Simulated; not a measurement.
The system is SnAu (Yuanjiangite).

```xyz
4
Lattice="4.3140 0.0000 0.0000 -2.1570 3.7360 0.0000 0.0000 0.0000 5.5120" Properties=species:S:1:pos:R:3 pbc="T T T"
Au    0.0000    0.0000    2.7560
Au    0.0000    0.0000    0.0000
Sn    2.1570    1.2453    4.1340
Sn    0.0000    2.4907    1.3780
```

```yaml
Program: an electronic-structure code
Task: relaxation of cell and atoms
Functional: revPBE
Potentials_or_basis: built-in PAW
Cutoff: "420 eV (not typed: the program's choice for these potentials)"
k_mesh: 7 × 7 × 5
Occupations: fermi-dirac, width 0.05 eV
Spin: no spin polarisation
```

At the start: volume 22.21 Å³/atom.

Where does the relaxation end?

It ends after 7 steps and the volume is 24.53 Å³/atom (+10.4 %); space group P6_3/mmc (No. 194, to 0.05 Å).

Step by step:
| step | energy change (eV) | largest force (eV/Å) | volume (Å³) |
| --- | --- | --- | --- |
| 1 | 0.0000 | 0.0000 | 88.84 |
| 2 | -0.1990 | 0.0000 | 100.71 |
| 3 | -0.2143 | 0.0000 | 98.51 |
| 4 | -0.2150 | 0.0000 | 98.18 |
| 5 | -0.2181 | 0.0000 | 98.18 |
| 6 | -0.2181 | 0.0000 | 98.10 |
| 7 | -0.2181 | 0.0000 | 98.10 |

Final structure:
```
CELL_PARAMETERS angstrom
4.45737 0.00000 0.00000
-2.22869 3.86020 0.00000
0.00000 0.00000 5.70139
ATOMIC_POSITIONS crystal
Au 0.00000 0.00000 0.50000
Au 0.00000 0.00000 0.00000
Sn 0.66667 0.33333 0.75000
Sn 0.33333 0.66667 0.25000
```

Caveat: the plane-wave basis is chosen anew once the cell has moved, so the energies of steps on either side of that aren't comparable; the PAW data sets come from PBE, with cores solved anew for the run's functional, which leaves a small shift of forces and pressure.

Timing: the revPBE cell relaxation behind this (4 atoms in its input) took 17 s of wall time on 2 threads of Arm Neoverse V2, with a peak memory of 0.42 GiB. The command was `dft run input.yaml --threads 2 --pin off --max-ram 5632MiB --backend cpu --events-out ev --progress --plain --runs-dir out`. The host was shared, and the program was a development build.
